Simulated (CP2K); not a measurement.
Crystal: Rh.

```
Rh
1.0
     2.68397    0.00000    0.00000
     1.34198    2.32438    0.00000
     1.34198    0.77479    2.19145
Rh
1
Direct
  0.00000 0.00000 0.00000
```

Base run:

| Item | Value |
| --- | --- |
| Program | CP2K 2026.2 |
| Functional | vdW-DF2 |
| Potentials or basis | POTENTIAL_UZH Rh GTH-PBE-q17; TZVP-MOLOPT-PBE-GTH basis |
| Density cutoff | 9184 eV |
| k mesh | 12 × 12 × 12 |
| Occupations | fermi-dirac, width 0.05 eV |
| Spin | no spin polarisation |

Its results: band gap on the k mesh none (metal or under the smearing width); pressure 33.1 GPa.

**Question.** After a change of settings the same cell gave: band gap on the k mesh none (metal or under the smearing width); pressure 2.4 GPa. Which change was it?
A. functional from vdW-DF2 to PBEsol
B. functional from vdW-DF2 to PBE
C. functional from vdW-DF2 to r2SCAN
D. functional from vdW-DF2 to PBEsol; density cutoff from 9184 eV to 6123 eV; cutoff of the grids from 675 Ry to 450 Ry

**Answer.** C.

Caveats: the potentials were made for another functional, which shifts forces and pressure; the basis of atomic orbitals isn't converged, which shifts pressures, moduli and gaps; the pressure on the cell as given is tens of GPa (some runs).

Not every run made on this cell is shown here.

Run times: 6 timed runs behind this took 1.8 to 4.4 min of wall time each (median 2 min), on one thread of Arm Neoverse V2. Among them: PBEsol band structure (2 runs), 1.8 to 2 min each; PBE band structure, 2 min; vdW-DF2 band structure, 2.2 min; r2SCAN band structure, 4.4 min. This isn't a like-for-like benchmark. The hosts were shared with other jobs, which can slow a run.
